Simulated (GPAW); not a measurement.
# InTe (Pm-3m) in GPAW: single point with PBE

Aim: the single point of InTe with PBE.

Program: GPAW 26.7.0. These are calculated values, not measurements. Logs are shortened: lines on timing, memory, paths and dates and some standing lists are left out, and cuts for length are marked. The log counts tension as positive stress, the text compression.

## 1. Starting point

It takes space group Pm-3m (No. 221, cubic). Conventional cell: a = 3.882 Å, b = 3.882 Å, c = 3.882 Å, α = 90.00°, β = 90.00°, γ = 90.00°. Around Te (site symmetry m-3m) lie 8 In at 3.36 Å. In (site symmetry m-3m) has 8 Te at 3.36 Å as nearest neighbours.

The cell comes from a database or a generator and needn't be the stable form of this composition.

## 2. Single point, PBE

run.py reads:

```python
from ase.dft.bandgap import bandgap
from ase.io import read, write
from ase.units import GPa
from gpaw import GPAW, PW

atoms = read('POSCAR')

calc = GPAW(mode=PW(500),
            xc='PBE',
            kpts={'size': (6, 6, 6), 'gamma': True},
            occupations={'name': 'fermi-dirac', 'width': 0.05},
            nbands=18,
            maxiter=120,
            txt='gpaw.txt')
atoms.calc = calc
energy = atoms.get_potential_energy()
forces = atoms.get_forces()
stress = atoms.get_stress()
calc.write('gs.gpw')
write('result.traj', atoms)
print(f'Energy: {energy:.6f} eV')
print('Forces (eV/A):')
print(forces.round(4))
print('Stress (GPa):', (stress / GPa).round(3))
print('Fermi level:', round(calc.get_fermi_level(), 4), 'eV')
print(f'Gap: {bandgap(calc)[0]:.4f} eV, direct: {bandgap(calc, direct=True)[0]:.4f} eV')
```

POSCAR reads:

```
InTe
1.0
    3.8823560000      0.0000000000      0.0000000000
    0.0000000000      3.8823560000      0.0000000000
    0.0000000000      0.0000000000      3.8823560000
Te In
1 1
Direct
    0.5000000000      0.5000000000      0.5000000000
    0.0000000000      0.0000000000      0.0000000000
```

Potentials or basis: GPAW PAW data sets (gpaw-data 1.2.1), pw.

The run is started by

```sh
$ OMP_NUM_THREADS=1 python run.py
```

gpaw.txt:

```text
__  _  _
 | _ |_)|_||  |
 |__||  | ||/\| - 26.7.0

Input parameters:
  mode=PW(ecut=500.0),
  kpts=MonkhorstPack(size=(6, 6, 6), gamma=True),
  maxiter=120,
  nbands=18,
  occupations=Occupations(name='fermi-dirac', width=0.05),
  xc=XC(name='PBE')

Diagonalizing LCAO Hamiltonian
Converting LCAO to pw mode
   .---------.
  /|         |
 * |         |
 | |         |
 | |   Te    |
 | .---------.
 |/         /
 In--------*

Atoms  # Å, Bohr magnetons
|   | symbol |        x |        y |        z |    initial magnetic moments |
|---|--------|----------|----------|----------|-----------------------------|
| 0 |     Te | 1.941178 | 1.941178 | 1.941178 | ( 0.0000,  0.0000,  0.0000) |
| 1 |     In | 0.000000 | 0.000000 | 0.000000 | ( 0.0000,  0.0000,  0.0000) |

Unit cell  # Å
| periodic |        x |        y |        z |  lengths |    angles |
|----------|----------|----------|----------|----------|-----------|
|      yes | 3.882356 | 0.000000 | 0.000000 | 3.882356 | 90.000000 |
|      yes | 0.000000 | 3.882356 | 0.000000 | 3.882356 | 90.000000 |
|      yes | 0.000000 | 0.000000 | 3.882356 | 3.882356 | 90.000000 |

Number of symmetries: 48
Symmetry operations  # r_c * U_cc + t_c -> r_c
|    | kind |            matrix            |
|----|------|------------------------------|
|  0 |  E   |  1, 0, 0,  0, 1, 0,  0, 0, 1 |
|  1 |  σ   |  1, 0, 0,  0, 1, 0,  0, 0,-1 |
|  2 |  σ   |  1, 0, 0,  0, 0, 1,  0, 1, 0 |
|  3 |  C4  |  1, 0, 0,  0, 0, 1,  0,-1, 0 |
|  4 |  C4  |  1, 0, 0,  0, 0,-1,  0, 1, 0 |
|  5 |  σ   |  1, 0, 0,  0, 0,-1,  0,-1, 0 |
|  6 |  σ   |  1, 0, 0,  0,-1, 0,  0, 0, 1 |
|  7 |  C2  |  1, 0, 0,  0,-1, 0,  0, 0,-1 |
|  8 |  σ   |  0, 1, 0,  1, 0, 0,  0, 0, 1 |
|  9 |  C2  |  0, 1, 0,  1, 0, 0,  0, 0,-1 |
| 10 |  C3  |  0, 1, 0,  0, 0, 1,  1, 0, 0 |
| 11 |  S6  |  0, 1, 0,  0, 0, 1, -1, 0, 0 |
| 12 |  S6  |  0, 1, 0,  0, 0,-1,  1, 0, 0 |
| 13 |  C3  |  0, 1, 0,  0, 0,-1, -1, 0, 0 |
| 14 |  C4  |  0, 1, 0, -1, 0, 0,  0, 0, 1 |
| 15 |  S4  |  0, 1, 0, -1, 0, 0,  0, 0,-1 |
| 16 |  C3  |  0, 0, 1,  1, 0, 0,  0, 1, 0 |
| 17 |  S6  |  0, 0, 1,  1, 0, 0,  0,-1, 0 |
| 18 |  σ   |  0, 0, 1,  0, 1, 0,  1, 0, 0 |
| 19 |  C4  |  0, 0, 1,  0, 1, 0, -1, 0, 0 |
| 20 |  C2  |  0, 0, 1,  0,-1, 0,  1, 0, 0 |
| 21 |  S4  |  0, 0, 1,  0,-1, 0, -1, 0, 0 |
| 22 |  S6  |  0, 0, 1, -1, 0, 0,  0, 1, 0 |
| 23 |  C3  |  0, 0, 1, -1, 0, 0,  0,-1, 0 |
| 24 |  S6  |  0, 0,-1,  1, 0, 0,  0, 1, 0 |
| 25 |  C3  |  0, 0,-1,  1, 0, 0,  0,-1, 0 |
| 26 |  C4  |  0, 0,-1,  0, 1, 0,  1, 0, 0 |
| 27 |  σ   |  0, 0,-1,  0, 1, 0, -1, 0, 0 |
| 28 |  S4  |  0, 0,-1,  0,-1, 0,  1, 0, 0 |
| 29 |  C2  |  0, 0,-1,  0,-1, 0, -1, 0, 0 |
| 30 |  C3  |  0, 0,-1, -1, 0, 0,  0, 1, 0 |
| 31 |  S6  |  0, 0,-1, -1, 0, 0,  0,-1, 0 |
| 32 |  C4  |  0,-1, 0,  1, 0, 0,  0, 0, 1 |
| 33 |  S4  |  0,-1, 0,  1, 0, 0,  0, 0,-1 |
| 34 |  S6  |  0,-1, 0,  0, 0, 1,  1, 0, 0 |
| 35 |  C3  |  0,-1, 0,  0, 0, 1, -1, 0, 0 |
| 36 |  C3  |  0,-1, 0,  0, 0,-1,  1, 0, 0 |
| 37 |  S6  |  0,-1, 0,  0, 0,-1, -1, 0, 0 |
| 38 |  σ   |  0,-1, 0, -1, 0, 0,  0, 0, 1 |
| 39 |  C2  |  0,-1, 0, -1, 0, 0,  0, 0,-1 |
| 40 |  σ   | -1, 0, 0,  0, 1, 0,  0, 0, 1 |
| 41 |  C2  | -1, 0, 0,  0, 1, 0,  0, 0,-1 |
| 42 |  C2  | -1, 0, 0,  0, 0, 1,  0, 1, 0 |
| 43 |  S4  | -1, 0, 0,  0, 0, 1,  0,-1, 0 |
| 44 |  S4  | -1, 0, 0,  0, 0,-1,  0, 1, 0 |
| 45 |  C2  | -1, 0, 0,  0, 0,-1,  0,-1, 0 |
| 46 |  C2  | -1, 0, 0,  0,-1, 0,  0, 0, 1 |
| 47 |  i   | -1, 0, 0,  0,-1, 0,  0, 0,-1 |

BZ-sampling:
  Number of BZ points: 216
  Number of IBZ points: 20

  Monkhorst-Pack size: [6, 6, 6]
  Monkhorst-Pack shift: [0.08333333333333333, 0.08333333333333333, 0.08333333333333333]

K-points  # in reciprocal-cell coordinates
|     |                                coordinates |     weight |
|-----|--------------------------------------------|------------|
|   0 | (  0.00000000,   0.00000000,   0.00000000) | 0.00462963 |
|   1 | (  0.16666667,   0.00000000,   0.00000000) | 0.02777778 |
|   2 | (  0.16666667,   0.16666667,   0.00000000) | 0.05555556 |
|   3 | (  0.16666667,   0.16666667,   0.16666667) | 0.03703704 |
|   4 | (  0.33333333,   0.00000000,   0.00000000) | 0.02777778 |
|   5 | (  0.33333333,   0.16666667,   0.00000000) | 0.11111111 |
|   6 | (  0.33333333,   0.16666667,   0.16666667) | 0.11111111 |
|   7 | (  0.33333333,   0.33333333,   0.00000000) | 0.05555556 |
|   8 | (  0.33333333,   0.33333333,   0.16666667) | 0.11111111 |
|   9 | (  0.33333333,   0.33333333,   0.33333333) | 0.03703704 |
| ... |                                            |            |
|  19 | (  0.50000000,   0.50000000,   0.50000000) | 0.00462963 |

Plane wave coefficients: 1503
Cutoff: 500.0 eV

Spin-components: 1 (collinear spins)
Bands:           18
Projectors:      11
Spin-degeneracy: 2
Datatype:        complex128

Parallelization:
  kpt:    1
  domain: 1
  band:   1

Density:
  Valence electrons: 19.0
  Components: 1
  Grid points: [21 21 21]
  Charge: 0.0  # |e|

Potential:
  Grid points: [21 21 21]

species:
  Te:
    name:    Tellurium
    Z:       52.0
    valence: 6
    core:    46
    charge:  0.0  # [|e|]
    compensation charges:
      type: gauss
      rc: 0.36  # [Å]
      lmax: 2
    cutoffs:
      filter: 2.09  # [Å]
      core: 3.17  # [Å]
    projectors
    | kind |    occ | energy [eV] | rcut [Å] |
    |------|--------|-------------|----------|
    |   5s |  2.000 |     -15.089 |    1.180 |
    |   5p |  4.000 |      -5.955 |    1.196 |
    |    s |        |      12.123 |    1.180 |
    |    p |        |      21.256 |    1.196 |
    |    d |        |       0.000 |    1.238 |

    Using partial waves for Te as LCAO basis

  In:
    name:    Indium
    Z:       49.0
    valence: 13
    core:    36
    charge:  0.0  # [|e|]
    compensation charges:
      type: gauss
      rc: 0.36  # [Å]
      lmax: 2
    cutoffs:
      filter: 2.09  # [Å]
      core: 2.48  # [Å]
    projectors
    | kind |    occ | energy [eV] | rcut [Å] |
    |------|--------|-------------|----------|
    |   5s |  2.000 |      -8.203 |    1.185 |
    |   5p |  1.000 |      -2.521 |    1.244 |
    |   4d | 10.000 |     -18.629 |    1.148 |
    |    s |        |      19.008 |    1.185 |
    |    p |        |      24.691 |    1.244 |
    |    d |        |       8.583 |    1.148 |

    Using partial waves for In as LCAO basis

Reference energy: -344766.103094  # eV

eigensolver:
  PPCG
  Converge bands: occupied
  niter=2

density mixing:
  MSR1-Mixer
  Pratt-step length: 0.05
  Maximum mixing coefficient: 0.75
  Old densities: 10
  SVD Regularization: 0.005
  Good broyden scale: 1.0
  Trust region scale: 1.0
  Backstep threshold: 4.0
  History deletion threshold: 6.0
  Fourier metric: weight=20.0, sigma=0.015

occupation numbers:
  Fermi-Dirac:
    width: 0.0500  # eV

poisson solver:
  ecut: 4000.0  # eV

xc functional:
  name: PBE with 2 nearest neighbor stencil

convergence criteria:
- Maximum [total energy] change in last 3 cyles: 0.0005 eV / valence electron
- Maximum integral of absolute [dens]ity change: 0.0001 electrons / valence electron
- Maximum integral of absolute [eigenst]ate change: 4e-08 eV^2 / valence electron
maximum number of iterations: 120

SCF iterations
|iter     | |      energy | eigst |  dens |
|---------|-|-------------|-------|-------|
|iter:   1| |   -6.205578 | -0.45 |       |
|iter:   2| |   -6.189210 | -2.56 | -1.46 |
|iter:   3| |   -6.129187 | -2.54 | -1.50 |
|iter:   4| |   -6.127724 | -3.77 | -2.07 |
|iter:   5| |   -6.127689c| -4.69 | -2.56 |
|iter:   6| |   -6.127716c| -5.88 | -3.28 |
|iter:   7| |   -6.127717c| -6.85 | -3.80 |
|iter:   8| |   -6.127717c| -7.70c| -4.81c|

Converged in 8 steps
Energy contributions relative to reference atoms: (reference = -344766.103094)

Energy contributions:
  Kinetic:          16.413700
  Coulomb:         -15.847975
  Zero:              0.315461
  External:          0.000000
  Xc:               -7.001550
  Entropy:          -0.014708
  Spinorbit:         0.000000
  ----------------------------
  Free energy:      -6.135071
  Extrapolated:     -6.127717

dipole moment: (-13.086198, -13.086198, -13.086198)  # |e|*Ang

Fermi level: 6.332
Eigenvalues  # (at kpt = [0.000, 0.000, 0.000])
| band index |      eig [eV] | occ [0-2] |
|------------|---------------|-----------|
|          0 |        -7.978 |     2.000 |
|        ... |               |           |
|          2 |        -7.887 |     2.000 |
|          3 |        -7.887 |     2.000 |
|          4 |        -7.887 |     2.000 |
|          5 |        -5.726 |     2.000 |
|          6 |         3.086 |     2.000 |
|          7 |         5.007 |     2.000 |
[... 8 lines left out ...]
|         16 |        18.171 |     0.000 |
|         17 |        18.211 |     0.000 |

No gap
No difference between direct/indirect transitions

Forces  # eV/Ang
|        x |       y |       z |
|----------|---------|---------|
| -0.00000 | 0.00000 | 0.00000 |  # Te   0
| -0.00000 | 0.00000 | 0.00000 |  # In   1

Stress tensor  # eV/Ang^3
|        x |        y |        z |
|----------|----------|----------|
| 0.005114 | 0.000000 | 0.000000 |
| 0.000000 | 0.005114 | 0.000000 |
| 0.000000 | 0.000000 | 0.005114 |

# Writing to gs.gpw (mode='')
```

Wall time 12 s (1 thread of Intel Xeon Platinum 8259CL at 2.50GHz (Skylake/Cascade Lake), shared host); peak memory 0.15 GiB.

What came out:

- Free energy: -6.1351 eV
- Pressure: -0.8 GPa
- Band gap on the k mesh: none (metal or under the smearing width)

Caveat: the cutoff is short for stress and forces, so pressures can be off by a GPa or more.
